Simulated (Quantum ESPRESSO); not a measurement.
# Li2S (Fm-3m) in Quantum ESPRESSO: further runs, part 3 of 3

Quantum ESPRESSO 7.5. Earlier steps stand in the parts before.

**4. Phonons, PBEsol**

pw.in

```
&CONTROL
  calculation = 'scf'
  prefix = 'pwscf'
  outdir = './tmp'
  pseudo_dir = './pseudo'
  tprnfor = .true.
  tstress = .true.
  disk_io = 'low'
/
&SYSTEM
  ibrav = 0
  nat = 3
  ntyp = 2
  ecutwfc = 45
  ecutrho = 360
  nbnd = 12
  occupations = 'smearing'
  smearing = 'fd'
  degauss = 0.00367493
/
&ELECTRONS
  conv_thr = 6d-10
  electron_maxstep = 120
  mixing_beta = 0.5
/
ATOMIC_SPECIES
S     32.0600 s_pbesol_v1.4.uspp.F.UPF
Li     6.9400 li_pbesol_v1.4.uspp.F.UPF
CELL_PARAMETERS angstrom
   0.0000000000    2.8445000000    2.8445000000
   2.8445000000    0.0000000000    2.8445000000
   2.8445000000    2.8445000000    0.0000000000
ATOMIC_POSITIONS crystal
S      0.0000000000    0.0000000000    0.0000000000
Li     0.7500000000    0.7500000000    0.7500000000
Li     0.2500000000    0.2500000000    0.2500000000
K_POINTS automatic
4 4 4 1 1 1
```

relax.in

```
&CONTROL
  calculation = 'vc-relax'
  prefix = 'pwscf'
  outdir = './tmp'
  pseudo_dir = './pseudo'
  tprnfor = .true.
  tstress = .true.
  disk_io = 'low'
  nstep = 40
  forc_conv_thr = 0.0001
  etot_conv_thr = 1d-06
/
&SYSTEM
  ibrav = 0
  nat = 3
  ntyp = 2
  ecutwfc = 45
  ecutrho = 360
  nbnd = 12
  occupations = 'smearing'
  smearing = 'fd'
  degauss = 0.00367493
/
&ELECTRONS
  conv_thr = 6d-10
  electron_maxstep = 120
  mixing_beta = 0.5
/
&IONS
  ion_dynamics = 'bfgs'
/
&CELL
  cell_dynamics = 'bfgs'
  press = 0
  press_conv_thr = 0.2
/
ATOMIC_SPECIES
S     32.0600 s_pbesol_v1.4.uspp.F.UPF
Li     6.9400 li_pbesol_v1.4.uspp.F.UPF
CELL_PARAMETERS angstrom
   0.0000000000    2.8445000000    2.8445000000
   2.8445000000    0.0000000000    2.8445000000
   2.8445000000    2.8445000000    0.0000000000
ATOMIC_POSITIONS crystal
S      0.0000000000    0.0000000000    0.0000000000
Li     0.7500000000    0.7500000000    0.7500000000
Li     0.2500000000    0.2500000000    0.2500000000
K_POINTS automatic
4 4 4 1 1 1
```

scf2.in

```
&CONTROL
  calculation = 'scf'
  prefix = 'pwscf'
  outdir = './tmp'
  pseudo_dir = './pseudo'
  tprnfor = .true.
  tstress = .true.
  disk_io = 'low'
/
&SYSTEM
  ibrav = 0
  nat = 3
  ntyp = 2
  ecutwfc = 45
  ecutrho = 360
  nbnd = 12
  occupations = 'fixed'
/
&ELECTRONS
  conv_thr = 1d-13
  electron_maxstep = 120
  mixing_beta = 0.5
  startingpot = 'file'
  startingwfc = 'file'
/
ATOMIC_SPECIES
S     32.0600 s_pbesol_v1.4.uspp.F.UPF
Li     6.9400 li_pbesol_v1.4.uspp.F.UPF
CELL_PARAMETERS angstrom
   0.0000000000    2.8272379364    2.8272379364
   2.8272379364    0.0000000000    2.8272379364
   2.8272379364    2.8272379364    0.0000000000
ATOMIC_POSITIONS crystal
S      0.0000000000    0.0000000000    0.0000000000
Li     0.7500000000    0.7500000000    0.7500000000
Li     0.2500000000    0.2500000000    0.2500000000
K_POINTS automatic
4 4 4 1 1 1
```

ph.in

```
phonons of Li2S
&INPUTPH
  prefix = 'pwscf'
  outdir = './tmp'
  tr2_ph = 1d-16
  fildyn = 'dyn'
  niter_ph = 60
  alpha_mix(1) = 0.7
  epsil = .true.
/
0.0000000000 0.0000000000 0.0000000000
```

dynmat.in

```
&INPUT
  fildyn = 'dyn'
  asr = 'crystal'
  lperm = .true.
  filout = 'dynmat.disp'
  fileig = 'dynmat.eig'
/
```

dynmat_lo.in

```
&INPUT
  fildyn = 'dyn'
  asr = 'crystal'
  filout = 'dynmat_lo.disp'
  fileig = 'dynmat_lo.eig'
  q(1) = 0
  q(2) = 0
  q(3) = 1
/
```

Potentials or basis: GBRV 1.5 PBEsol.

Launch:

```console
$ OMP_NUM_THREADS=1 pw.x -in pw.in > pw.out
$ OMP_NUM_THREADS=1 pw.x -in relax.in > relax.out
$ OMP_NUM_THREADS=1 pw.x -in scf2.in > scf2.out
$ OMP_NUM_THREADS=1 ph.x -in ph.in > ph.out
$ OMP_NUM_THREADS=1 dynmat.x -in dynmat.in > dynmat.out
$ OMP_NUM_THREADS=1 dynmat.x -in dynmat_lo.in > dynmat_lo.out
```

pw.out:

```text
This program is part of the open-source Quantum ESPRESSO suite
     for quantum simulation of materials; please cite
[... 9 lines left out ...]
     --------------------
     sticks:   dense  smooth     PW     G-vecs:    dense   smooth      PW
     Sum        1417     721    211                35749    12627    2109

     Using Slab Decomposition

     bravais-lattice index     =            0
     lattice parameter (alat)  =       7.6019  a.u.
     unit-cell volume          =     310.6307 (a.u.)^3
     number of atoms/cell      =            3
     number of atomic types    =            2
     number of electrons       =        12.00
     number of Kohn-Sham states=           12
     kinetic-energy cutoff     =      45.0000  Ry
     charge density cutoff     =     360.0000  Ry
     scf convergence threshold =      6.0E-10
     mixing beta               =       0.5000
     number of iterations used =            8  plain     mixing
[... 202 lines left out ...]

          k =-0.6187 0.0884 0.0884 (  1590 PWs)   bands (ev):

   -41.2439 -41.2298  -8.2344   0.0959   0.6571   0.9091   5.9666   9.4697
    12.0567  12.1628  13.7972  14.6889

          k = 0.2652 0.2652 0.2652 (  1592 PWs)   bands (ev):
[... 6 lines left out ...]
   -41.2382 -41.2357  -8.2659  -0.2769   0.7036   1.3927   7.5894   9.7314
    10.3519  11.4295  12.3326  12.6290

     the Fermi energy is     4.6296 ev

!    total energy              =     -53.04965570 Ry
     estimated scf accuracy    <          4.5E-10 Ry
     smearing contrib. (-TS)   =      -0.00000000 Ry
     internal energy E=F+TS    =     -53.04965570 Ry

     The total energy is F=E-TS. E is the sum of the following terms:
     one-electron contribution =     -17.35709084 Ry
     hartree contribution      =       9.64753860 Ry
     xc contribution           =     -15.11522630 Ry
     ewald contribution        =     -30.22487716 Ry

     convergence has been achieved in  12 iterations

     Forces acting on atoms (cartesian axes, Ry/au):

     atom    1 type  1   force =     0.00000000    0.00000000   -0.00000000
     atom    2 type  2   force =     0.00000000   -0.00000000    0.00000000
     atom    3 type  2   force =    -0.00000000    0.00000000   -0.00000000

     Total force =     0.000000     Total SCF correction =     0.000000

     Computing stress (Cartesian axis) and pressure

          total   stress  (Ry/bohr**3)                   (kbar)     P=       -7.38
  -0.00005018  -0.00000000  -0.00000000           -7.38       -0.00       -0.00
  -0.00000000  -0.00005018  -0.00000000           -0.00       -7.38       -0.00
  -0.00000000  -0.00000000  -0.00005018           -0.00       -0.00       -7.38

=------------------------------------------------------------------------------=
   JOB DONE.
=------------------------------------------------------------------------------=
```

scf2.out:

```text
This program is part of the open-source Quantum ESPRESSO suite
     for quantum simulation of materials; please cite
[... 9 lines left out ...]
     --------------------
     sticks:   dense  smooth     PW     G-vecs:    dense   smooth      PW
     Sum        1417     703    211                35149    12387    2109
[... 179 lines left out ...]
   0.00000002  -0.00000000  -0.00000000            0.00       -0.00       -0.00
  -0.00000000   0.00000002  -0.00000000           -0.00        0.00       -0.00
  -0.00000000  -0.00000000   0.00000002           -0.00       -0.00        0.00

=------------------------------------------------------------------------------=
   JOB DONE.
=------------------------------------------------------------------------------=
```

It took 2 min on 1 thread of Arm Neoverse V2, shared host; peak memory 0.17 GiB.

What came out:

```yaml
Free_energy: -721.7793 eV
Relaxed_volume: 15.07 Å³/atom
Relaxed_cell: a = 3.998 Å, b = 3.998 Å, c = 3.998 Å, α = 60.00°, β = 60.00°, γ = 60.00°
Space_group_after_relaxing_to_0.05_Å: Fm-3m (No. 225)
Pressure_after_relaxing: 0.0 GPa
Electronic_dielectric_tensor_diagonal: 3.96
Born_charges_mean_of_the_diagonal: S -1.87; Li +0.93 e
Highest_phonon_frequency_at_Γ_LO-TO_splitting_left_out: 385 cm⁻¹
Static_dielectric_tensor_diagonal: 7.46
```

The path:
| step | energy change (eV) | largest force (eV/Å) | pressure (GPa) | volume (Å³) |
| --- | --- | --- | --- | --- |
| 1 | 0.0000 | 0.0000 | -0.74 | 46.03 |
| 2 | -0.0007 | 0.0000 | -0.59 | 45.86 |
| 3 | -0.0015 | 0.0000 | -0.37 | 45.60 |
| 4 | -0.0020 | 0.0000 | -0.01 | 45.21 |
| 5 | -0.0020 | 0.0000 | 0.00 | 45.20 |

Final structure:
```
S Li
1.0
     0.00000    2.82724    2.82724
     2.82724    0.00000    2.82724
     2.82724    2.82724    0.00000
S Li
1 2
Direct
  0.00000 0.00000 0.00000
  0.75000 0.75000 0.75000
  0.25000 0.25000 0.25000
```

Phonon frequencies in cm⁻¹ (negative: imaginary):
```csv
q point,frequencies
"(0.000, 0.000, 0.000)",-9 -9 -9 335 335 335 385 385 385
```

Electronic dielectric tensor:
```
3.96 0.00 0.00
0.00 3.96 0.00
0.00 0.00 3.96
```

Born effective charge tensors (e):
atom 1, S
```
-1.87  0.00  0.00
 0.00 -1.87  0.00
 0.00  0.00 -1.87
```
atom 2, Li
```
0.93 0.00 0.00
0.00 0.93 0.00
0.00 0.00 0.93
```
atom 3, Li
```
0.93 0.00 0.00
0.00 0.93 0.00
0.00 0.00 0.93
```

Optical modes at Γ, degenerate ones joined, polar ones without the macroscopic field:
| cm⁻¹ | components | symmetry | active in | IR intensity, summed ((D/Å)²/amu) |
| --- | --- | --- | --- | --- |
| 335 | 3 | T1u | IR | 24.85 |
| 385 | 3 | T2g | Raman | 0.00 |

Zone-centre frequencies without and with the macroscopic field along z (cm⁻¹):
```
                optical modes in rising order
       without        335 335 335 385 385 385
with the field        335 335 385 385 385 459
```

Static dielectric tensor, electrons and zone-centre modes:
```
7.46 0.00 0.00
0.00 7.46 0.00
0.00 0.00 7.46
```

Caveat: the k mesh is coarse.
